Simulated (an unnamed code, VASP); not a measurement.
This is a calculation of BN for the unnamed code.

File input.yaml:

```yaml
crystal:
  lattice:
    - [2.49824, 0.0, 0.0]
    - [-1.24912, 2.1635393048, 0.0]
    - [0.0, 0.0, 6.6357]
  atoms:
    - { symbol: "N", position: [0.6666666667, 0.3333333333, 0.25] }
    - { symbol: "N", position: [0.3333333333, 0.6666666667, 0.75] }
    - { symbol: B, position: [0.6666666667, 0.3333333333, 0.75] }
    - { symbol: B, position: [0.3333333333, 0.6666666667, 0.25] }
hamiltonian:
  xc: revpbe
  pseudopotentials: { kind: paw }
kpoints:
  mp_grid: { grid: [12, 12, 4] }
scf:
  occupations: { method: fermi_dirac, width: 0.05 }
output:
  forces: true
  stress: true
relax:
  f_tol: 0.01
  max_steps: 40
  cell: { stress_tol: 0.05 }
```

Potentials or basis: unnamed-code PAW.

Run with:

```sh
$ dft run input.yaml --threads 2 --pin off --max-ram 5632MiB --backend cpu --events-out ev --progress --plain --runs-dir out
```

Q: Set up the same calculation for VASP 6.6.1. Potentials there: VASP PAW PBE potentials, release 64 (N, B).

A: As run (the cutoff follows the program's own potentials):

File INCAR:

```
ALGO = Normal
EDIFF = 1E-7
EDIFFG = -0.01
ENCUT = 600
GGA = RE
IBRION = 2
ISIF = 3
ISMEAR = -1
LASPH = T
LCHARG = F
LREAL = F
LWAVE = F
NELM = 100
NSW = 60
PREC = Accurate
SIGMA = 0.05
```

The input KPOINTS:

```
k-points
0
Gamma
  12 12 4
```

Contents of POSCAR:

```
BN
1.0
    2.4982400000      0.0000000000      0.0000000000
   -1.2491200000      2.1635393048      0.0000000000
    0.0000000000      0.0000000000      6.6357000000
N B
2 2
Direct
    0.6666666667      0.3333333333      0.2500000000
    0.3333333333      0.6666666667      0.7500000000
    0.6666666667      0.3333333333      0.7500000000
    0.3333333333      0.6666666667      0.2500000000
```

Potentials or basis: VASP PAW PBE potentials, release 64 (N, B).

Command:

```console
$ cat potpaw_PBE.64/N/POTCAR potpaw_PBE.64/B/POTCAR > POTCAR
$ mpirun -np 1 vasp_std > vasp.out
```

Both were run:

|  | VASP | unnamed code | unnamed code less VASP |
| --- | --- | --- | --- |
| relaxed volume (Å³/atom) | 10.97 | 14.14 | +3.174 |
| relaxed cell length with the largest relative difference (Å) | 7.969 | 10.273 | +2.3044 |
| energy change over the relaxation (meV/atom) | -27 | -38 | -11.0 |

One of these differences is far larger than is usual between the two programs; its cause wasn't traced.

Caveats: the volume moved by over 15 %; this functional lacks dispersion, which binds the layers, so the pressure and a relaxed spacing across them are unreliable, and here the layers came unbound; the PAW data sets were made with another functional, which shifts forces and pressure a little (VASP); the volume moved by +22 % from the deposited cell, more than functionals usually miss (VASP); the plane-wave basis is chosen anew once the cell has moved, so the energies of steps on either side of that aren't comparable (unnamed code); the pressure holds a Pulay correction of +0.3 GPa for the finite cutoff (unnamed code); the volume moved by +58 % from the deposited cell, more than functionals usually miss (unnamed code). revPBE gives volumes clearly too large for solids. A k mesh can miss the band edges.

Cost of the runs:

|  | unnamed code | VASP |
| --- | --- | --- |
| wall time | 72 s | not given |
| run on | 2 threads | 1 core |
| processor | Intel Xeon at 2.5 GHz (Skylake/Cascade Lake) | Intel Xeon Platinum 8259CL (Skylake/Cascade Lake) |
| launch command | `dft run input.yaml --threads 2 --pin off --max-ram 5632MiB --backend cpu --events-out ev --progress --plain --runs-dir out` | `mpirun -np 1 vasp_std > vasp.out` |

Each time is that of a single run on a shared host, so it is rough. The unnamed code's time covers its whole relaxation, of 38 steps. The unnamed code was a development build. These times show the scale of the cost.
